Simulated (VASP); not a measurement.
# MgTe, equation of state: which settings are enough?

MgTe, F-43m (no. 216), 2 atoms in the cell. PBE; PAW potentials Te_GW, Mg_GW (PBE set). VASP 6.6.1.

Wanted: equilibrium volume within 2.5 %; bulk modulus within 12.5 %.

What the run is for: choice of potentials; Volumes (times the given one): 0.91, 0.94, 0.97, 1, 1.03, 1.06, 1.09.

## Potentials and cutoff

| Potentials and cutoff | Equilibrium volume (Å³/atom) | Bulk modulus (GPa) |
|---|---|---|
| Te_GW Mg_sv_GW, ENCUT 690 | 34.52 | 33.87 |
| Te Mg_sv, ENCUT 790 | 34.56 | 33.91 |
| Te Mg_pv, ENCUT 650 | 34.55 | 33.95 |
| Te Mg, ENCUT 450 | 34.46 | 34.17 |
| Te_GW Mg_GW, ENCUT 450 | 34.44 | 34.18 |

Chosen: Te_GW Mg_GW, ENCUT 450; it ran faster than the first row here, though the host's load varied.

## All choices together

| Input | Equilibrium volume (Å³/atom) | Bulk modulus (GPa) |
|---|---|---|
| chosen settings | 34.44 | 34.18 |
| reference settings throughout | 34.52 | 33.87 |

The tolerance is met.

## The input

INCAR:
```
ALGO = Normal ; EDIFF = 1E-7
EFERMI = MIDGAP ; ENCUT = 450
GGA = PE ; GGA_COMPAT = False
ISIF = 2 ; ISMEAR = 0
LASPH = True ; LCHARG = False
LREAL = False ; LWAVE = False
NELM = 120 ; NSW = 0
PREC = Accurate ; SIGMA = 0.03
```

KPOINTS:
```
k-points
0
Gamma
  6 6 6
```

POSCAR.step1:
```
MgTe
1.0
    0.0000000000      3.1319752745      3.1319752745
    3.1319752745      0.0000000000      3.1319752745
    3.1319752745      3.1319752745      0.0000000000
Te Mg
1 1
Direct
    0.2500000000      0.2500000000      0.2500000000
    0.0000000000      0.0000000000      0.0000000000
```

POSCAR.step2:
```
MgTe
1.0
    0.0000000000      3.1660211513      3.1660211513
    3.1660211513      0.0000000000      3.1660211513
    3.1660211513      3.1660211513      0.0000000000
Te Mg
1 1
Direct
    0.2500000000      0.2500000000      0.2500000000
    0.0000000000      0.0000000000      0.0000000000
```

POSCAR.step3:
```
MgTe
1.0
    0.0000000000      3.1993501390      3.1993501390
    3.1993501390      0.0000000000      3.1993501390
    3.1993501390      3.1993501390      0.0000000000
Te Mg
1 1
Direct
    0.2500000000      0.2500000000      0.2500000000
    0.0000000000      0.0000000000      0.0000000000
```

POSCAR.step4:
```
MgTe
1.0
    0.0000000000      3.2319988239      3.2319988239
    3.2319988239      0.0000000000      3.2319988239
    3.2319988239      3.2319988239      0.0000000000
Te Mg
1 1
Direct
    0.2500000000      0.2500000000      0.2500000000
    0.0000000000      0.0000000000      0.0000000000
```

POSCAR.step5:
```
MgTe
1.0
    0.0000000000      3.2640008935      3.2640008935
    3.2640008935      0.0000000000      3.2640008935
    3.2640008935      3.2640008935      0.0000000000
Te Mg
1 1
Direct
    0.2500000000      0.2500000000      0.2500000000
    0.0000000000      0.0000000000      0.0000000000
```

POSCAR.step6:
```
MgTe
1.0
    0.0000000000      3.2953874429      3.2953874429
    3.2953874429      0.0000000000      3.2953874429
    3.2953874429      3.2953874429      0.0000000000
Te Mg
1 1
Direct
    0.2500000000      0.2500000000      0.2500000000
    0.0000000000      0.0000000000      0.0000000000
```

POSCAR.step7:
```
MgTe
1.0
    0.0000000000      3.3261872416      3.3261872416
    3.3261872416      0.0000000000      3.3261872416
    3.3261872416      3.3261872416      0.0000000000
Te Mg
1 1
Direct
    0.2500000000      0.2500000000      0.2500000000
    0.0000000000      0.0000000000      0.0000000000
```

Commands (each step's output is kept before the next begins):
```
cat potpaw_PBE.64/Te_GW/POTCAR potpaw_PBE.64/Mg_GW/POTCAR > POTCAR
cp POSCAR.step1 POSCAR
mpirun -np 1 vasp_std > vasp.out
cp POSCAR.step2 POSCAR
mpirun -np 1 vasp_std > vasp.out
cp POSCAR.step3 POSCAR
mpirun -np 1 vasp_std > vasp.out
cp POSCAR.step4 POSCAR
mpirun -np 1 vasp_std > vasp.out
cp POSCAR.step5 POSCAR
mpirun -np 1 vasp_std > vasp.out
cp POSCAR.step6 POSCAR
mpirun -np 1 vasp_std > vasp.out
cp POSCAR.step7 POSCAR
mpirun -np 1 vasp_std > vasp.out
```

Limits: Total energies under different potentials can't be compared; the cell and the gap can.

The chosen input took VASP 6.6.1 30 s on 1 core (AMD EPYC 9R45 (Zen 5)), a shared host.
